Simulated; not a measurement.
NaNiO2: the effect of functional

NaNiO2:

```
Ni Na O
1.0
     2.66500   -1.43000    0.00000
     2.66500    1.43000    0.00000
    -1.95766    0.00000    5.23600
Ni Na O
1 1 2
Direct
  0.00000 0.00000 0.00000
  0.50000 0.50000 0.50000
  0.72200 0.72200 0.20500
  0.27800 0.27800 0.79500
```

Alike in all runs:

```yaml
Program: an electronic-structure code
Task: band structure
Potentials_or_basis: all-electron LAPW, scalar-relativistic
Cutoff: 404 eV (chosen from the basis error)
Basis_error_allowed: 0.002 eV/atom
k_mesh: 11 × 11 × 5
Occupations: fermi-dirac, width 0.05 eV
Spin: collinear spin, ferromagnetic start
Starting_moments: "[1.0, 0.0, 0.0, 0.0] μB"
```

```tsv
functional	pressure (GPa)	largest force (eV/Å)
PBEsol	?	?
LDA	-13.1	1.43
r2SCAN	-6.4	1.11
```

**Question.** What does the run with functional PBEsol give?

**Answer.** Pressure -6.8 GPa; largest force 1.24 eV/Å.

Caveats: a cell with one magnetic atom can't hold antiferromagnetic order, which such compounds often take; forces of over 1 eV/Å show positions far from the minimum, so gaps and moduli don't describe the material at rest.

Wall time of the runs with 4 atoms in the input: LDA band structure, 48 s; PBEsol band structure, 50 s; r2SCAN band structure, 66 s. They ran on 4 threads of Arm Neoverse V2. This isn't a like-for-like benchmark. The hosts were shared, so the times are rough. The program was a development build.
